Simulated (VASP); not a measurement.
Set up this calculation in VASP 6.6.1, as the native input.

```
Task                   : single point
Functional             : PBE
Potentials or basis    : VASP PAW PBE potentials, release 64 (Ba_sv, Lu, Mo_sv, O)
Cutoff                 : 520 eV
k mesh                 : 5 × 5 × 5
Occupations            : fermi-dirac, width 0.05 eV
Spin                   : no spin polarisation
Dipole correction      : no
Further INCAR settings : ALGO = Normal; EDIFF = 1e-06; NBANDS = 58
```

The structure of Ba2LuMoO6 lies in POSCAR:

```
Ba2LuMoO6
1.0
    0.0000000000      4.2066690000      4.2066690000
    4.2066690000      0.0000000000      4.2066690000
    4.2066690000      4.2066690000      0.0000000000
Ba Lu Mo O
2 1 1 6
Direct
    0.2500000000      0.2500000000      0.2500000000
    0.7500000000      0.7500000000      0.7500000000
    0.5000000000      0.5000000000      0.5000000000
    0.0000000000      0.0000000000      0.0000000000
    0.7608950003      0.2391049997      0.2391049997
    0.2391049997      0.7608950003      0.7608950003
    0.2391049997      0.7608950003      0.2391049997
    0.7608950003      0.2391049997      0.7608950003
    0.2391049997      0.2391049997      0.7608950003
    0.7608950003      0.7608950003      0.2391049997
```

The cell comes from a database or a generator and needn't be the stable form of this composition.

These files were run (other wordings do the same):

INCAR

```
SYSTEM = Ba2LuMoO6
PREC = Accurate
ENCUT = 520
EDIFF = 1E-6
ISMEAR = -1
SIGMA = 0.05
LREAL = .FALSE.
LASPH = .TRUE.
NELM = 100
ALGO = Normal
ISIF = 2
LWAVE = .FALSE.
LCHARG = .TRUE.
GGA = PE
LELF = .TRUE.
LVHAR = .TRUE.
NBANDS = 58
```

KPOINTS

```
Automatic mesh
0
G
  5 5 5
  0 0 0
```

Potentials or basis: VASP PAW PBE potentials, release 64 (Ba_sv, Lu, Mo_sv, O).

Launch:

```sh
$ cat potpaw_PBE.64/Ba_sv/POTCAR potpaw_PBE.64/Lu/POTCAR potpaw_PBE.64/Mo_sv/POTCAR potpaw_PBE.64/O/POTCAR > POTCAR
$ mpirun -np 1 vasp_std > vasp.out
```

Results of the run:

- Pressure: -1.4 GPa
- Largest force: 0.793 eV/Å
- Band gap on the k mesh: none (metal or under the smearing width)

Caveat: an odd number of electrons without spin polarisation forces a metal; a magnetic or distorted state may lie lower.

Run time: 4.2 min on 1 thread of AMD EPYC 7R13 Processor (Zen 3), on a shared host, peak memory 0.35 GiB.
